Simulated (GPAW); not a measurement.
Set up this calculation in GPAW 26.7.0, as an ASE script.

```
Task                : equation of state
Functional          : PBEsol
Dispersion          : D3(BJ)
Potentials or basis : PAW data sets generated in the run's folder for this functional
Cutoff              : 600 eV
Basis               : pw
k mesh              : 5 × 5 × 5
Occupations         : fermi-dirac, width 0.05 eV
Spin                : no spin polarisation
Maxiter             : 150
Eos scales          : [0.94, 0.96, 0.98, 1.0, 1.02, 1.04, 1.06]
```

The structure of ScIr2 lies in POSCAR:

```
ScIr2
1.0
    0.0000000000      3.6740000000      3.6740000000
    3.6740000000      0.0000000000      3.6740000000
    3.6740000000      3.6740000000      0.0000000000
Ir Sc
4 2
Direct
    0.1250000000      0.6250000000      0.1250000000
    0.1250000000      0.1250000000      0.6250000000
    0.6250000000      0.1250000000      0.1250000000
    0.1250000000      0.1250000000      0.1250000000
    0.7500000000      0.7500000000      0.7500000000
    0.5000000000      0.5000000000      0.5000000000
```

These files were run (other wordings do the same):

run.py

```python
from ase.calculators.mixing import SumCalculator
from ase.eos import EquationOfState
from ase.io import Trajectory, read
from ase.units import GPa
from dftd3.ase import DFTD3
from gpaw import GPAW, PW, setup_paths

setup_paths.insert(0, '.')

atoms = read('POSCAR')

traj = Trajectory('eos.traj', 'w')
volumes, energies = [], []
for x in [0.94, 0.96, 0.98, 1.0, 1.02, 1.04, 1.06]:
    a = atoms.copy()
    a.set_cell(atoms.cell * x**(1 / 3), scale_atoms=True)
    calc = GPAW(mode=PW(600),
                xc='PBEsol',
                kpts={'size': (5, 5, 5), 'gamma': True},
                occupations={'name': 'fermi-dirac', 'width': 0.05},
                nbands=71,
                convergence={'density': 1e-05, 'energy': 1e-05},
                maxiter=150,
                txt=f'eos-{x:.2f}.txt')
    a.calc = SumCalculator([calc, DFTD3(method='pbesol', damping='d3bj')])
    energies.append(a.get_potential_energy())
    volumes.append(a.get_volume())
    p = -a.get_stress()[:3].mean() / GPa
    calc.write(f'eos-{x:.2f}.gpw')
    traj.write(a)
    print(f'{x:.2f} {volumes[-1]:10.4f} A^3 {energies[-1]:14.6f} eV {p:9.3f} GPa', flush=True)

v0, e0, B = EquationOfState(volumes, energies, eos='birchmurnaghan').fit()
print(f'V0 = {v0:.4f} A^3, E0 = {e0:.6f} eV, B0 = {B / GPa:.2f} GPa')
```

Potentials or basis: PAW data sets generated in the run's folder for this functional, pw.

Launch:

```console
$ gpaw-setup -f PBEsol Ir Sc
$ OMP_NUM_THREADS=1 python run.py
```

Results of the run:

```yaml
Equilibrium_volume: 15.93 Å³/atom
Bulk_modulus: 254 GPa
Pressure_derivative_of_the_bulk_modulus: 4.6
```

It took 8.2 min on 1 thread of Arm Neoverse V2, on a shared host, peak memory 0.49 GiB.
